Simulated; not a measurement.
AgAu: equation of state with LDA

AgAu:

```xyz
2
Lattice="1.4576 0.8415 4.7306 -1.4576 0.8415 4.7306 0.0000 -1.6831 4.7306" Properties=species:S:1:pos:R:3 pbc="T T T"
Au    0.0000    0.0000    7.0960
Ag    0.0000    0.0000    0.0000
```

The cell comes from a database or a generator and needn't be the stable form of this composition.

```json
{
  "Program": "unnamed code",
  "Task": "equation of state",
  "Functional": "LDA",
  "Potentials or basis": "all-electron LAPW, scalar-relativistic",
  "Basis error allowed": "0.001 eV/atom",
  "k mesh": "11 × 11 × 11",
  "Occupations": "fermi-dirac, width 0.05 eV",
  "Spin": "no spin polarisation"
}
```

```json
{"Equilibrium volume": "16.27 Å³/atom (rough: see the caveat)", "Bulk modulus at fixed shape and positions": "167 GPa (rough)"}
```

Energy against volume, from the lowest point:
```csv
volume (Å³/atom),energy (meV/atom)
16.364,0.00
16.712,5.60
17.060,17.65
17.408,35.28
17.756,57.71
18.104,84.29
18.453,114.41
```

All runs of the series together: 14 min on 1 thread of Intel(R) Xeon(R) Processor @ 2.50GHz (Skylake/Cascade Lake), on a shared host.

Caveat: the minimum lies near or beyond the end of the volumes run; the cell was scaled at fixed shape and fractional positions, which overstates the stiffness of a crystal with free parameters, most of all of layers and chains. Spin-orbit coupling is left out, which matters for the levels of Au.
